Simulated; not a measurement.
**Polymorphs and borrowed structures of WS2**

WS2 was placed in 16 structures, taken from a database of computed structures, borrowed from other compounds or built from prototypes, and relaxed with PBEsol and then r2SCAN+rVV10 in a PAW code, symmetry kept. Energies are static, from a final single point; gaps are the least over its mesh and special points. Computed values for non-magnetic cells; some structures come from databases, others from prototypes and may be hypothetical.

```csv
start,ends in,volume (Å³/atom),"energy, r2SCAN+rVV10 (meV/atom)","gap, r2SCAN+rVV10 (eV)",shaken (PBEsol)
TiO2 type (No. 15),C2/c,19.62,488,metal,undecided on its mesh
MgH2 type (No. 136),P4_2/mnm,18.24,441,metal,falls 60 meV
SiO2 type (No. 122),I-42d,22.17,794,metal,falls 86 meV
CdCl2 type,R-3m,17.98,309,metal,not tested
TiS2 type (No. 12),R-3m,17.98,314,metal,returns (6 atoms)
rutile,P4_2/mnm,18.24,441,metal,falls 60 meV
3R-MoS2 type,R3m,18.12,1,1.22,returns (6 atoms)
CdI2 type,P-3m1,18.04,318,metal,falls 101 meV
database cell P6_3/mmc (6 atoms),P6_3/mmc,18.12,0,1.13,returns (6 atoms)
fluorite,Fm-3m,16.64,908,metal,falls 214 meV
MgF2 type (No. 58),Pnnm,16.97,390,metal,returns (6 atoms)
CaF2 type (No. 225),Fm-3m,16.64,908,metal,falls 214 meV
ZrS2 type (No. 164),P-3m1,18.02,318,metal,falls 101 meV
SnS2 type (No. 186),P6_3mc,17.97,315,metal,returns (6 atoms)
anatase,I4_1/amd,17.38,610,metal,falls 89 meV
2H-MoS2 type,P6_3/mmc,18.11,0,1.13,returns (6 atoms)
```
Energies count from the lowest cell; the last column tells what a randomly displaced small cell does when relaxed without symmetry, which tests only the distortions that fit it.

The two lowest cells, from database cell P6_3/mmc (6 atoms) and 3R-MoS2 type, differ by 1 meV an atom, too little for a functional to decide. Other structures, not tried here, could lie lower.

The start from 2H-MoS2 type relaxes into the same structure as database cell P6_3/mmc (6 atoms). The start from ZrS2 type (No. 164) relaxes into the same structure as CdI2 type. The start from MgH2 type (No. 136) relaxes into the same structure as rutile. The start from CaF2 type (No. 225) relaxes into the same structure as fluorite. The falls are PBEsol's, in meV an atom on the shaken cell's own mesh; a cell that falls isn't a minimum, and its place in the table may change once it distorts.

The cells in order of energy (the first three):
- database cell P6_3/mmc (6 atoms): P6_3/mmc, 18.12 Å³ an atom. W has 6 S at 2.41 Å; S has 3 W at 2.41 Å.
- 3R-MoS2 type: R3m, 18.12 Å³ an atom. W is surrounded by 6 S at 2.41 Å; S is surrounded by 3 W at 2.41 Å.
- CdCl2 type: R-3m, 17.98 Å³ an atom. Around W lie 6 S at 2.42 Å; around S lie 3 W at 2.42 Å.

The lowest symmetric cell:
```yaml
crystal:
  lattice:
    - [3.16991, 0.00000, 0.00000]
    - [-1.58495, 2.74522, 0.00000]
    - [0.00000, 0.00000, 12.49370]
  atoms:
    - { symbol: W, position: [0.33333, 0.66667, 0.25000] }
    - { symbol: W, position: [0.66667, 0.33333, 0.75000] }
    - { symbol: S, position: [0.33333, 0.66667, 0.62492] }
    - { symbol: S, position: [0.66667, 0.33333, 0.12492] }
    - { symbol: S, position: [0.33333, 0.66667, 0.87508] }
    - { symbol: S, position: [0.66667, 0.33333, 0.37508] }
```

No spin-orbit coupling is included; it can move band edges with weight on the heavy atoms by tenths of an eV.

Wall times with 3 to 6 atoms in the input: r2SCAN+rVV10 single point (16 runs), 2 to 76 s each; PBEsol relaxation (31 runs), 2.2 s to 10 min each; r2SCAN+rVV10 relaxation (16 runs), 6.4 s to 4.9 min each. They ran on 2 threads of various AMD EPYC, Arm Neoverse and Intel Xeon processors. Launch command: `dft run input.yaml --threads 2 --pin off --max-ram 2211MiB --backend cpu --events-out ev --progress --plain --runs-dir out`. Each time covers all that its run computed. The hosts were shared, so the times are rough. The program was a development build.
